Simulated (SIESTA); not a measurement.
The system is VP2.

```xyz
6
Lattice="4.2053 -1.5575 0.0000 4.2053 1.5575 0.0000 -3.4960 0.0000 6.2431" Properties=species:S:1:pos:R:3 pbc="T T T"
V     6.0396    0.0000    1.8831
V    -1.1249    0.0000    4.3600
P     1.2730    0.0000    3.7269
P     3.6417    0.0000    2.5163
P     1.0908    0.0000    0.1891
P     3.8239    0.0000    6.0541
```

The cell comes from a database or a generator and needn't be the stable form of this composition.

- Program: SIESTA 5.4.2
- Task: single point
- Functional: PBEsol
- Potentials or basis: PseudoDojo 0.4 standard (PBEsol files)
- Basis: DZP (energy shift 0.003 Ry; two zetas on semicore shells)
- Grid cutoff: 800 Ry
- Energy shift: 0.003 Ry
- k mesh: 9 × 9 × 5
- Occupations: fermi-dirac, width 0.05 eV
- Spin: collinear spin, ferromagnetic start
- Starting moments: [2.0, 2.0, 0.0, 0.0, 0.0, 0.0] μB

On this cell: pressure -1.7 GPa; largest force 0.238 eV/Å; net moment 0.00 μB per cell; band gap on the k mesh none (metal or under the smearing width).

The same run follows on a disturbed copy (atoms moved at random, drawn with an rms of 0.05 Å):

```xyz
6
Lattice="4.2053 -1.5575 0.0000 4.2053 1.5575 0.0000 -3.4960 0.0000 6.2431" Properties=species:S:1:pos:R:3 pbc="T T T"
V     6.0224    0.0081    1.8618
V    -1.1379    0.0180    4.3615
P     1.2439    0.0117    3.7727
P     3.6630   -0.0020    2.5316
P     1.0789    0.0209    0.1766
P     3.8521   -0.0099    6.0244
```

Question: What changes?

Answer: The energy (extrapolated to zero smearing) moves by +7.5 meV/atom; pressure -2.0 GPa; largest force 0.742 eV/Å; net moment 0.00 μB per cell; band gap on the k mesh none (metal or under the smearing width).

Forces on the atoms (eV/Å):
```
V    0.382  0.033  0.478
V    0.004 -0.246 -0.169
P    0.196  0.017 -0.419
P   -0.346  0.107 -0.302
P    0.424 -0.095  0.128
P   -0.660  0.184  0.283
```

Stress tensor (GPa, compression positive):
```
 0.88  0.35  0.59
 0.35 -4.33  0.12
 0.59  0.12 -2.55
```

Caveats: the basis of atomic orbitals isn't converged, which shifts pressures, moduli and gaps.

Run times: of two timed runs behind this (PBEsol single point; inputs of 6 atoms), the shorter needed 7 min of wall time and the longer 8.6 min, on one thread of Intel Xeon 6975P-C (Granite Rapids). Launch command: `siesta VP2.fdf > VP2.out 2>&1`. The hosts were shared, so the times are rough.
